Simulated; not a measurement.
# ScTe (P1): convergence with k mesh

Aim: find how far k mesh must go before the results for ScTe settle, at PBE. This setting moves, with any that are tied to it; all else stays.

All numbers are computed with an electronic-structure code; they aren't measurements. Logs are shortened: lines on timing, memory, paths and dates and some standing lists are left out, and cuts for length are marked.

## (1) The cell of the first run

The typed cell holds 4 atoms: a = 4.122 Å, b = 4.122 Å, c = 6.735 Å, α = 90.00°, β = 90.00°, γ = 120.00°.

The cell isn't the ideal one: atoms moved at random, drawn with an rms of 0.05 Å.

## (2) With k mesh 2 × 2 × 2

Input file input.yaml:

```yaml
crystal:
  lattice:
    - [4.122, 0.0, 0.0]
    - [-2.061, 3.5697567144, 0.0]
    - [0.0, 0.0, 6.735]
  atoms:
    - { symbol: Te, position: [0.66142, 0.33105, 0.755446] }
    - { symbol: Te, position: [0.335196, 0.666073, 0.250361] }
    - { symbol: Sc, position: [0.002572, -0.007871, 0.493404] }
    - { symbol: Sc, position: [0.010679, 0.015717, 0.002981] }
hamiltonian:
  xc: pbe
  pseudopotentials: { kind: paw }
kpoints:
  mp_grid: { grid: [2, 2, 2] }
scf:
  occupations: { method: fermi_dirac, width: 0.1 }
output:
  forces: true
  stress: true
  eigenvalues: true
```

Potentials or basis: built-in PAW.

Launch:

```
$ dft run input.yaml --threads 2 --pin off --max-ram 5632MiB --backend cpu --events-out ev --progress --plain --runs-dir out
```

Wall time 2.1 s (2 threads of Intel Xeon at 2.50GHz (Skylake/Cascade Lake), shared host); peak memory 0.38 GiB.

Results:

* Free energy: -18235.7430 eV
* Pressure: 4.5 GPa
* Largest force: 0.397 eV/Å
* Band gap on the k mesh: none (metal or under the smearing width)

## (3) With k mesh 3 × 3 × 2

Changes to input.yaml since step 2:

```diff
@@ -14,3 +14,3 @@
 kpoints:
-  mp_grid: { grid: [2, 2, 2] }
+  mp_grid: { grid: [3, 3, 2] }
 scf:
```

Potentials or basis: built-in PAW.

Launch:

```
$ dft run input.yaml --threads 2 --pin off --max-ram 5632MiB --backend cpu --events-out ev --progress --plain --runs-dir out
```

Wall time 3 s (2 threads of Intel Xeon at 2.50GHz (Skylake/Cascade Lake), shared host); peak memory 0.36 GiB.

Results:

```yaml
Free_energy: -18236.2607 eV
Pressure: 3.2 GPa
Largest_force: 0.564 eV/Å
Band_gap_on_the_k_mesh: none (metal or under the smearing width)
```

## (4) With k mesh 4 × 4 × 2

Changes to input.yaml since step 3:

```diff
@@ -14,3 +14,3 @@
 kpoints:
-  mp_grid: { grid: [3, 3, 2] }
+  mp_grid: { grid: [4, 4, 2] }
 scf:
```

Launch:

```
$ dft run input.yaml --threads 2 --pin off --max-ram 5632MiB --backend cpu --events-out ev --progress --plain --runs-dir out
```

Wall time 5.2 s (2 threads of Intel Xeon at 2.50GHz (Skylake/Cascade Lake), shared host); peak memory 0.37 GiB.

What came out:

| Property | Result |
| --- | --- |
| Free energy | -18236.1888 eV |
| Pressure | 3.3 GPa |
| Largest force | 0.511 eV/Å |
| Band gap on the k mesh | none (metal or under the smearing width) |

## (5) With k mesh 4 × 4 × 3

Changes to input.yaml since step 4:

```diff
@@ -14,3 +14,3 @@
 kpoints:
-  mp_grid: { grid: [4, 4, 2] }
+  mp_grid: { grid: [4, 4, 3] }
 scf:
```

Launch:

```
$ dft run input.yaml --threads 2 --pin off --max-ram 5632MiB --backend cpu --events-out ev --progress --plain --runs-dir out
```

Wall time 6.5 s (2 threads of Intel Xeon at 2.50GHz (Skylake/Cascade Lake), shared host); peak memory 0.39 GiB.

What came out:

| Property | Result |
| --- | --- |
| Free energy | -18236.1931 eV |
| Pressure | 3.4 GPa |
| Largest force | 0.520 eV/Å |
| Band gap on the k mesh | none (metal or under the smearing width) |

## (6) With k mesh 6 × 6 × 3

Changes to input.yaml since step 5:

```diff
@@ -14,3 +14,3 @@
 kpoints:
-  mp_grid: { grid: [4, 4, 3] }
+  mp_grid: { grid: [6, 6, 3] }
 scf:
```

Potentials or basis: built-in PAW.

Launch:

```
$ dft run input.yaml --threads 2 --pin off --max-ram 5632MiB --backend cpu --events-out ev --progress --plain --runs-dir out
```

Run time: 13 s. Hardware: 2 threads of Intel Xeon at 2.50GHz (Skylake/Cascade Lake), shared host; peak memory 0.45 GiB.

It converged, with:

```
Free energy            : -18236.1987 eV
Pressure               : 3.3 GPa
Largest force          : 0.492 eV/Å
Band gap on the k mesh : none (metal or under the smearing width)
```

## (7) With k mesh 7 × 7 × 4

Changes to input.yaml since step 6:

```diff
@@ -14,3 +14,3 @@
 kpoints:
-  mp_grid: { grid: [6, 6, 3] }
+  mp_grid: { grid: [7, 7, 4] }
 scf:
```

Launch:

```
$ dft run input.yaml --threads 2 --pin off --max-ram 5632MiB --backend cpu --events-out ev --progress --plain --runs-dir out
```

Wall time 22 s (2 threads of Intel Xeon at 2.50GHz (Skylake/Cascade Lake), shared host); peak memory 0.53 GiB.

The run converged. Its results:

| Item | Value |
| --- | --- |
| Free energy | -18236.2112 eV |
| Pressure | 3.2 GPa |
| Largest force | 0.511 eV/Å |
| Band gap on the k mesh | none (metal or under the smearing width) |

## (8) With k mesh 9 × 9 × 5

Changes to input.yaml since step 7:

```diff
@@ -14,3 +14,3 @@
 kpoints:
-  mp_grid: { grid: [7, 7, 4] }
+  mp_grid: { grid: [9, 9, 5] }
 scf:
```

Launch:

```
$ dft run input.yaml --threads 2 --pin off --max-ram 5632MiB --backend cpu --events-out ev --progress --plain --runs-dir out
```

It took 43 s on 2 threads of Intel Xeon at 2.50GHz (Skylake/Cascade Lake), shared host; peak memory 0.74 GiB.

It converged, with:

| Property | Result |
| --- | --- |
| Free energy | -18236.1992 eV |
| Pressure | 3.2 GPa |
| Largest force | 0.500 eV/Å |
| Band gap on the k mesh | none (metal or under the smearing width) |

## (9) With k mesh 10 × 10 × 6

Changes to input.yaml since step 8:

```diff
@@ -14,3 +14,3 @@
 kpoints:
-  mp_grid: { grid: [9, 9, 5] }
+  mp_grid: { grid: [10, 10, 6] }
 scf:
```

Potentials or basis: built-in PAW.

Launch:

```
$ dft run input.yaml --threads 2 --pin off --max-ram 5632MiB --backend cpu --events-out ev --progress --plain --runs-dir out
```

It took 66 s on 2 threads of Intel Xeon at 2.50GHz (Skylake/Cascade Lake), shared host; peak memory 0.93 GiB.

Results (log left out):

```
Free energy            : -18236.2015 eV
Pressure               : 3.2 GPa
Largest force          : 0.500 eV/Å
Band gap on the k mesh : none (metal or under the smearing width)
```

## (10) With k mesh 12 × 12 × 7

Changes to input.yaml since step 9:

```diff
@@ -14,3 +14,3 @@
 kpoints:
-  mp_grid: { grid: [10, 10, 6] }
+  mp_grid: { grid: [12, 12, 7] }
 scf:
```

Potentials or basis: built-in PAW.

Launch:

```
$ dft run input.yaml --threads 2 --pin off --max-ram 5632MiB --backend cpu --events-out ev --progress --plain --runs-dir out
```

Standard output:

```text
Warning: RAYON_NUM_THREADS=2 ignored (pool sized by the plan → 2); use --threads N
Engine: dft, x86_64-unknown-linux-gnu
Pseudopotentials: kind: paw
Pseudopotential: Te, paw, valence charge 16, recommended cutoff 420 eV (normal), Te.paw
Pseudopotential: Sc, paw, valence charge 11, recommended cutoff 420 eV (normal), Sc.paw
Functional definition: PBE
  parameter kappa = 0.804
  parameter beta = 0.06672455060314922
  exchange = pbe_x(kappa = kappa, mu = beta*pi^2/3)
  correlation = pbe_c(beta = beta)
Crystal: 4 atoms, lattice volume = 99.102 Å³
Basis set: ecut = 420 eV, 1943 PW (Γ), exchange–correlation on 60×60×96 points (8 copies of the dense FFT grid, shifted against one another)
Bands: 33, of which v1, the nominal top of the filled ones, is band 27 counted from 1 (26 counted from 0)
Symmetry: 1 space group operations
Space group: P1 (ITA 1), of the structure as read, at distance tolerance 4.6e-5 Å
k-points: 506 of 1008 (time reversal used)
Non-local potential: Te, projectors of the file, l = 0: 2, l = 1: 2, l = 2: 2, l = 3: 2
Non-local potential: Sc, projectors of the file, l = 0: 3, l = 1: 2, l = 2: 3, l = 3: 1
PAW form: soft (Blöchl's): semilocal exchange-correlation on the pseudo side does not see the compensation charge
PAW one-centre angular grid: Te, 590 points (default); XC on 64 Gauss nodes
PAW one-centre angular grid: Sc, 590 points (default); XC on 64 Gauss nodes
Initial density: superposition of atomic densities (neutral atoms: chi_scale 0, normalization atom), corrected by the library's trained network
Initial wavefunctions: pseudopotential atomic-orbital guess
Functional: x = pbe(κ = 0.804, μ = 0.2195149727645171), c = pbe(β = 0.06672455060314922)
SCF iter   1: F=—  HF=-18236.203003 eV  |F-HF|=—  |Δ(HF+E_count)|=         —  Δρ=1.77e-3  dr2=3.46e-3  ethr=1.77e-3  ⟨swp⟩=6.0  Hψ=70051  notcnv=0
preconditioner: auto → Kerker (q_TF=auto, 2.466 Å⁻¹)  [metal: Δε(μ)=0.000 eV  Ē_g=6.683 eV  σ=0.100 eV  W_gap=0.00  n_scr=22 (ndim 8)  ℏωp=15.8 eV  f_vac=0.000  D(μ)=2.97/eV (n_scr^D=22)]
SCF iter   2: F=—  HF=-18236.201635 eV  |F-HF|=—  |Δ(HF+E_count)|=   1.37e-3  Δρ=9.87e-4  dr2=1.21e-3  ethr=6.40e-6  ⟨swp⟩=2.2  Hψ=33547  notcnv=0
SCF iter   3: F=—  HF=-18236.201647 eV  |F-HF|=—  |Δ(HF+E_count)|=   1.28e-5  Δρ=2.59e-4  dr2=6.30e-5  ethr=2.24e-6  ⟨swp⟩=2.0  Hψ=29570  notcnv=0
SCF iter   4: F=—  HF=-18236.201607 eV  |F-HF|=—  |Δ(HF+E_count)|=   3.99e-5  Δρ=1.26e-4  dr2=2.55e-5  ethr=1.17e-7  ⟨swp⟩=2.0  Hψ=28487  notcnv=0
SCF iter   5: F=—  HF=-18236.201598 eV  |F-HF|=—  |Δ(HF+E_count)|=   9.20e-6  Δρ=4.15e-5  dr2=3.84e-6  ethr=4.72e-8  ⟨swp⟩=2.0  Hψ=29404  notcnv=0
SCF iter   6: F=—  HF=-18236.201597 eV  |F-HF|=—  |Δ(HF+E_count)|=   6.46e-7  Δρ=1.07e-5  dr2=3.71e-7  ethr=7.10e-9  ⟨swp⟩=2.0  Hψ=29584  notcnv=0
SCF iter   7: F=-18236.201597 eV  HF=-18236.201597 eV  |F-HF|=3.78e-8  |Δ(HF+E_count)|=   2.05e-8  Δρ=4.97e-6  dr2=5.03e-8  ethr=1.85e-10  ⟨swp⟩=6.1  Hψ=66729  notcnv=0
SCF 1 converged in 7 iterations: F = -18236.201597 eV  dr2 = 5.03e-8
SCF converged after 7 iterations
Free energy (F): -18236.201597 eV
Harris-Foulkes:  -18236.201597 eV  (|F-HF|=3.78e-8)
Internal energy: -18236.103580 eV  (E = F + TS)
E sigma→0 (E₀):  -18236.152589 eV
Entropy (-TS):   -0.098017 eV (-24.504 meV/atom)
Fermi energy:    12.156321 eV
--- Per-component energies (eV) ---
  E_band       = -744.629890
  E_kinetic    = 891.149339
  E_local      = -3842.336356  (includes V_loc(G=0)·N_el)
  E_nonlocal   = -451.843074
  E_hartree    = 2063.646153
  E_xc         = -461.220744
  E_vxc        = -472.208789  (∫ρ·V_xc dr)
  E_paw        = -11238.564868  (= ΣΔE_a)
  E_vpaw       = -996.677045  (= ΣTr[D̂ρ^β])
  E_aug_tail   = -0.000335  (compensation charges beyond the density's cutoff)
  E_ewald      = -5196.933697
  E_smearing   = -0.098017  (= −TS)
  E_closure    = 0.000000  (closes the sum)
  Σ components = -18236.201597   (vs F -18236.201597, Δ=0.00e0)
--- Forces (eV/Å), atoms counted from 1 ---
  atom   1  Te     0.21419554     0.14504468    -0.32672068
  atom   2  Te     0.04903107     0.09548242    -0.00024932
  atom   3  Sc    -0.16627763     0.16694780     0.44259160
  atom   4  Sc    -0.09695557    -0.40748138    -0.11562841
  max |Σ_I F_I| component: 6.82e-6 eV/Å
--- Stress (GPa, compression-positive) ---
        2.798908       0.194377      -0.133962
        0.194377       2.616682       0.106197
       -0.133962       0.106197       4.276707
  P = ⅓ Tr σ = 3.2308 GPa (32.308 kbar)
--- Band table (eV; the first three rows and the last of 506) ---
  k-point 0: bands = ["-38.1122", "-38.0741", "-25.5502", "-25.5488", "-25.5316", "-25.5315", "-25.5298", "-25.4788", "-25.4766", "-25.4621", "-25.4581", "-25.4578", "-16.8245", "-16.8233", "-16.7881", "-16.7878", "-16.7579", "-16.5712", "-1.1864", "0.0962", "5.7375", "8.5545", "8.5663", "10.5415", "10.5648", "10.6056", "11.1554", "12.1533", "12.1577", "12.3002", "12.3140", "13.8218", "13.8378"]
  k-point 1: bands = ["-38.1120", "-38.0743", "-25.5502", "-25.5488", "-25.5316", "-25.5315", "-25.5298", "-25.4788", "-25.4766", "-25.4621", "-25.4581", "-25.4578", "-16.8240", "-16.8228", "-16.7886", "-16.7883", "-16.7493", "-16.5800", "-1.1377", "0.0106", "5.9205", "8.6125", "8.6237", "9.9913", "10.3515", "10.3786", "11.4628", "12.1971", "12.2019", "12.5446", "12.5500", "13.7556", "13.7813"]
  k-point 2: bands = ["-38.1114", "-38.0749", "-25.5502", "-25.5488", "-25.5316", "-25.5315", "-25.5298", "-25.4788", "-25.4766", "-25.4621", "-25.4581", "-25.4578", "-16.8229", "-16.8215", "-16.7899", "-16.7894", "-16.7258", "-16.6043", "-0.9964", "-0.2093", "6.4302", "8.7815", "8.7910", "9.0749", "9.9092", "9.9357", "11.8818", "12.3347", "12.3415", "12.8604", "12.8822", "13.5224", "13.8236"]
  k-point 505: bands = ["-38.1090", "-38.0736", "-25.5505", "-25.5493", "-25.5315", "-25.5282", "-25.5275", "-25.4792", "-25.4771", "-25.4608", "-25.4573", "-25.4546", "-16.8621", "-16.8315", "-16.8290", "-16.7995", "-16.6831", "-16.6244", "0.0175", "0.1316", "6.1243", "6.3436", "8.4812", "8.6224", "8.6769", "8.8492", "11.5726", "12.0270", "13.5383", "13.5801", "13.6369", "13.8015", "14.0160"]
```

Run time: 2 min. Hardware: 2 threads of Intel Xeon at 2.50GHz (Skylake/Cascade Lake), shared host; peak memory 1.3 GiB.

What came out:

* Free energy: -18236.2016 eV
* Pressure: 3.2 GPa
* Largest force: 0.501 eV/Å
* Band gap on the k mesh: none (metal or under the smearing width)

## (11) Result

| k mesh | energy less the tightest run, at zero smearing (meV/atom) | pressure (GPa) | largest force (eV/Å) | SCF cycles | CPU time (s) | peak memory (GiB) |
| --- | --- | --- | --- | --- | --- | --- |
| 2 × 2 × 2 | 115.87 | 4.53 | 0.397 | 7 | 3.6 | 0.38 |
| 3 × 3 × 2 | -17.34 | 3.16 | 0.564 | 6 | 5.3 | 0.36 |
| 4 × 4 × 2 | 6.43 | 3.31 | 0.511 | 7 | 9.6 | 0.37 |
| 4 × 4 × 3 | 5.58 | 3.42 | 0.520 | 7 | 12 | 0.39 |
| 6 × 6 × 3 | 0.16 | 3.28 | 0.492 | 7 | 25 | 0.45 |
| 7 × 7 × 4 | -3.87 | 3.18 | 0.511 | 7 | 44 | 0.53 |
| 9 × 9 × 5 | 1.31 | 3.24 | 0.500 | 7 | 83 | 0.74 |
| 10 × 10 × 6 | -0.06 | 3.23 | 0.500 | 7 | 130 | 0.93 |
| 12 × 12 × 7 | 0.00 | 3.23 | 0.501 | 7 | 230 | 1.3 |

Against the tightest run, the energy stays within 1 meV/atom from 10 × 10 × 6 on; the pressure stays within 0.1 GPa from 6 × 6 × 3 on; the largest force stays within 0.005 eV/Å from 9 × 9 × 5 on. Meshes of other sizes hit other points, so gaps and Fermi surfaces needn't settle smoothly. The tightest run that finished is the yardstick and may itself not be fully converged.
